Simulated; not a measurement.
## Optical constants of SnS

The calculation used an electronic-structure code, DFT PBEsol, scalar-relativistic, plane waves, PAW. Plane waves to 420 eV; Γ-centred k mesh 8×8×8; Gaussian smearing of 0.01 eV. No spin polarisation.

Equilibrium structure at this level:
```yaml
crystal:
  lattice:
    - [0.00000, 2.86970, 2.86970]
    - [2.86970, 0.00000, 2.86970]
    - [2.86970, 2.86970, 0.00000]
  atoms:
    - { symbol: Sn, position: [0.50000, 0.50000, 0.50000] }
    - { symbol: S, position: [0.00000, 0.00000, 0.00000] }
```

Spin–orbit coupling is left out, which matters for heavy elements.

Independent-particle response (no local fields, no excitons) on a 14×14×14 mesh, broadened by 0.1 eV. Light polarised along z.

(1) Tabulate ε₁ and ε₂ against photon energy.

(2) Where is the highest local maximum of ε₂ between 0.3 and 12 eV?

(3) How do the static value and the gaps compare?

## Answers

(1)
| E (eV) | ε₁ | ε₂ |
| --- | --- | --- |
| 0.3 | 24.29 | 48.20 |
| 0.7 | 24.18 | 24.89 |
| 1.1 | 21.04 | 23.28 |
| 1.5 | 23.29 | 24.61 |
| 1.9 | 19.04 | 33.19 |
| 2.3 | 4.71 | 34.60 |
| 2.7 | -6.31 | 29.84 |
| 3.1 | -7.85 | 18.20 |
| 3.5 | -8.29 | 13.79 |
| 3.9 | -5.75 | 10.61 |
| 4.3 | -6.43 | 9.56 |
| 4.7 | -5.93 | 6.75 |
| 5.1 | -4.54 | 5.17 |
| 5.5 | -4.02 | 4.60 |
| 5.9 | -3.00 | 3.63 |
| 6.3 | -2.00 | 3.29 |
| 6.7 | -0.99 | 3.31 |
| 7.1 | -1.09 | 6.33 |
| 7.5 | -2.99 | 3.06 |
| 7.9 | -1.03 | 2.71 |
| 8.3 | -1.61 | 4.35 |
| 8.7 | -2.85 | 3.24 |
| 9.1 | -2.52 | 2.50 |
| 9.5 | -2.17 | 1.99 |
| 9.9 | -1.82 | 1.80 |
| 10.3 | -1.86 | 1.66 |
| 10.7 | -1.59 | 1.24 |
| 11.1 | -1.37 | 1.20 |
| 11.5 | -1.26 | 1.05 |
| 11.9 | -1.13 | 1.06 |

(2) At 2.1 eV, where ε₂ = 35.9.

(3) ε₁(0) = -719.21; on the self-consistent k mesh the Kohn–Sham gap is 0.70 eV and the least direct gap 0.84 eV.

This rock-salt form isn't the usual stable structure of the compound.

Cost: 1 run of about 2.8 core-minutes, on Arm Neoverse V2 (shared hosts).